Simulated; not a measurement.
Input and command of a calculation (plane waves; scalar-relativistic PAW potentials unless the input names others):

```yaml
crystal:
  lattice:
    - [2.8871155871, 0.0, 0.0]
    - [0.0, 2.8871155871, 0.0]
    - [0.0, 0.0, 3.0657000565]
  atoms:
    - { symbol: Al, position: [0.0, 0.0, 0.0] }
    - { symbol: Ru, position: [0.5, 0.5, 0.5] }
basis:
  ecutwfc: 420
kpoints:
  mp_grid: { grid: [20, 20, 20] }
hamiltonian:
  xc: pbesol
scf:
  occupations: { method: gaussian, width: 0.15 }
  NELM: 60
  max_iter: 100
output:
  forces: true
  eigenvalues: true
  stress: true
```

```bash
dft run input.yaml --threads 2 --pin off --max-ram 5120MiB --backend cpu --events-out ev --progress --plain --runs-dir out
```

Problem. What is wrong with this input?

Solution. The program refuses it, because of a keyword of another program (scf.NELM: not typed → 60). Without that key it is accepted.

Abridged log:
```
Error: YAML parse error: error: line 17 column 3: unknown field `NELM`, expected one of max_iter, algorithm, n_extra_bands, self_checks, convergence, lower_state_search, omitted_lower_state_checks, lower_solution_reach, mixing, occupations, eigensolver, initial_density, exx
  --> <input>:17:3
   |
15 | scf:
16 |   occupations: { method: gaussian, width: 0.15 }
17 |   NELM: 60
   |   ^ unknown field `NELM`, expected one of max_iter, algorithm, n_extra_bands, self_checks, convergence, lower_state_search, omitted_lower_state_checks, lower_solution_reach, mixing, occupations, eigensolver, initial_density, exx
18 |   max_iter: 100
19 | output:
   |
```